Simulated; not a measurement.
## GaAs under changes of volume

One of the cells (19.367 Å³/atom); the others are scaled copies at fixed shape and fractional positions:

```
CELL_PARAMETERS angstrom
-2.47805 2.63170 1.48483
2.47805 -2.63170 1.48483
2.47805 2.63170 -1.48483
ATOMIC_POSITIONS crystal
As 0.95242 0.95242 0.00000
Ga 0.60206 0.10206 0.50000
```

Measurements of this composition are mostly on another form, of space group No. 216.

| Item | Value |
| --- | --- |
| Program | unnamed code |
| Functional | PBE |
| Potentials or basis | all-electron LAPW, scalar-relativistic |
| Cutoff | 274 eV (chosen from the basis error) |
| Basis error allowed | 0.0005 eV/atom |
| k mesh | 10 × 10 × 10 |
| Occupations | fermi-dirac, width 0.05 eV |
| Spin | no spin polarisation |

```tsv
volume (Å³/atom)	energy over the lowest point (meV/atom)	pressure (GPa)	largest force (eV/Å)
18.205	14.69	4.4	0.006
18.592	6.11	2.7	0.010
18.979	1.33	1.2	0.013
19.367	0.00	-0.1	0.016
19.754	?	?	?
20.141	6.40	-2.4	0.020
20.529	13.49	-3.4	0.022
```

What does the run at 19.754 Å³/atom give?

Energy over the lowest point 1.80 meV/atom; pressure -1.3 GPa; largest force 0.018 eV/Å.

Worked out: A Birch-Murnaghan fit of order 3 (a polynomial in V^(-2/3)) to the other rows has its minimum at 19.33 Å³/atom with B0 = V·E''(V) = 65 GPa and B' = 4.3 at fixed shape and positions, which overstates the stiffness. It gives 1.80 meV/atom at 19.754 Å³/atom, against the run's 1.80, and -dE/dV = -1.3 GPa, against -1.3.

Energies are extrapolated to zero smearing.

Timing: 7 timed runs behind this (PBE single point; inputs of 2 atoms) took 83 to 91 s of wall time each (median 86 s), on one thread of Arm Neoverse V1. Launch command: `dft run input.yaml --threads 1 --pin off --max-ram 3072MiB --backend cpu --events-out ev --progress --plain --runs-dir out`. The hosts were shared, and the program was a development build.
